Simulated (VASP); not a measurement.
The system is CuPd (Skaergaardite).

```
Pd Cu
1.0
     2.98800    0.00000    0.00000
     0.00000    2.98800    0.00000
     0.00000    0.00000    2.98800
Pd Cu
1 1
Direct
  0.50000 0.50000 0.50000
  0.00000 0.00000 0.00000
```

| Quantity | Value |
| --- | --- |
| Program | VASP 6.6.1 |
| Task | relaxation of cell and atoms |
| Functional | PBE |
| Potentials or basis | VASP PAW PBE potentials, release 54 (Pd, Cu) |
| Cutoff | 600 eV |
| k mesh | 9 × 9 × 9 |
| Occupations | fermi-dirac, width 0.05 eV |
| Spin | no spin polarisation |

At the start: pressure 4.6 GPa; volume 13.34 Å³/atom.

Question: How do energy, volume and symmetry change on relaxing?

Answer: Over 3 steps the energy falls by 5.1 meV/atom and the volume is 13.71 Å³/atom (+2.8 %); space group Pm-3m (No. 221, to 0.05 Å).

Step by step:
```
step  energy change (eV)  largest force (eV/Å)  pressure (GPa)  volume (Å³)
   1              0.0000                0.0000            4.57        26.68
   2             -0.0011                0.0000           -3.84        28.17
   3             -0.0103                0.0000           -0.05        27.43
```

Final structure:
```
Pd Cu
1.0
     3.01578    0.00000    0.00000
     0.00000    3.01578    0.00000
     0.00000    0.00000    3.01578
Pd Cu
1 1
Direct
  0.50000 0.50000 0.50000
  0.00000 0.00000 0.00000
```

The PBE cell relaxation behind this (2 atoms in its input) took 21 s on one MPI rank of Intel Xeon Platinum 8488C (Sapphire Rapids). Launch command: `mpirun -np 1 vasp_std > vasp.out`. The host was shared with other jobs.
